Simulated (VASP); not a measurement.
Crystal: TePd.

```
Te Pd
1.0
     4.15887    0.00000    0.00000
    -2.07944    3.60169    0.00000
     0.00000    0.00000    5.61167
Te Pd
2 2
Direct
  0.33333 0.66667 0.25000
  0.66667 0.33333 0.75000
  0.00000 0.00000 0.00000
  0.00000 0.00000 0.50000
```

Base run:

```yaml
Program: VASP 6.6.1
Functional: LDA
Potentials_or_basis: VASP PAW LDA potentials, release 64 (Te, Pd)
Cutoff: 520 eV
k_mesh: 12 × 12 × 7
Occupations: methfessel-paxton, width 0.1 eV
Spin: no spin polarisation
```

Its results: pressure -2.5 GPa.

Task: The run is repeated on the same cell with these changes: functional from LDA to PBE; potentials or basis from VASP PAW LDA potentials, release 64 (Te, Pd) to VASP PAW PBE potentials, release 64 (Te, Pd). What comes out?

Result: Pressure 5.3 GPa.

Timing: of two timed runs behind this (inputs of 4 atoms), the shorter needed 3.5 min of wall time and the longer 3.6 min, on one MPI rank of Intel Xeon Platinum 8488C (Sapphire Rapids). The hosts were shared with other jobs, which can slow a run.
